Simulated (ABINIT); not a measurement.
**YN in ABINIT: convergence with cutoff**

Input of the first run (cutoff 10.5 Ha); the others differ in this setting and in those tied to it:

run.abi

```
# Pseudopotentials
pp_dirpath "./"
pseudos "Y.LDA_PW-JTH.xml, N.LDA_PW-JTH.xml"

# Structure
acell 3*1.0 Angstrom
rprim
     0.0000000000     2.4385000000     2.4385000000
     2.4385000000     0.0000000000     2.4385000000
     2.4385000000     2.4385000000     0.0000000000
ntypat 2
znucl 39 7
natom 2
typat 1 2
xred
     0.0000000000     0.0000000000     0.0000000000
     0.5000000000     0.5000000000     0.5000000000

# Plane-wave basis
ecut 285.719556 eV
pawecutdg 63.6

# k points
kptopt 1
ngkpt 9 9 9
nshiftk 1
shiftk 0.0 0.0 0.0

# Exchange and correlation
ixc 7

# Bands and occupations
nband 12
occopt 4
tsmear 0.05 eV

# SCF cycle
nstep 100
tolvrs 1.0e-9

# Output
iomode 3
prtwf 0
prtden 0
prteig 0
prtebands 0
enunit 2
```

Potentials or basis: JTH PAW LDA v2.0.

Launch:

```bash
$ abinit run.abi > log 2>&1
```

Hardware: 1 thread of Arm Neoverse V1, on a shared host.

**Question.** The values tried are 10.5 Ha, 13 Ha, 15.5 Ha, 18 Ha, 22 Ha, 26 Ha, 30 Ha, 35 Ha, 41.5 Ha, loosest first. From which on does the gap on the mesh stay within 0.01 eV of the tightest run that finished?

**Answer.** From 18 Ha on.

```tsv
cutoff	energy less the tightest run (meV/atom)	gap on the mesh (eV)	SCF cycles	CPU time (s)	peak memory (GiB)
10.5 Ha	1725.16	0.193	14	6	0.09
13 Ha	744.35	0.051	11	7.6	0.09
15.5 Ha	302.36	0.115	11	8.3	0.09
18 Ha	114.24	0.152	11	11	0.1
22 Ha	21.12	0.145	11	15	0.1
26 Ha	6.86	0.144	12	17	0.11
30 Ha	6.24	0.144	12	25	0.11
35 Ha	3.77	0.144	11	26	0.12
41.5 Ha	0.00	0.145	12	36	0.13
```

Not settled before the last step: the energy (to 1 meV/atom). The tightest run that finished is the yardstick and may itself not be fully converged.

Caveat, for the tightest run too: an odd mesh through Γ misses points on the zone boundary, where band edges often lie.
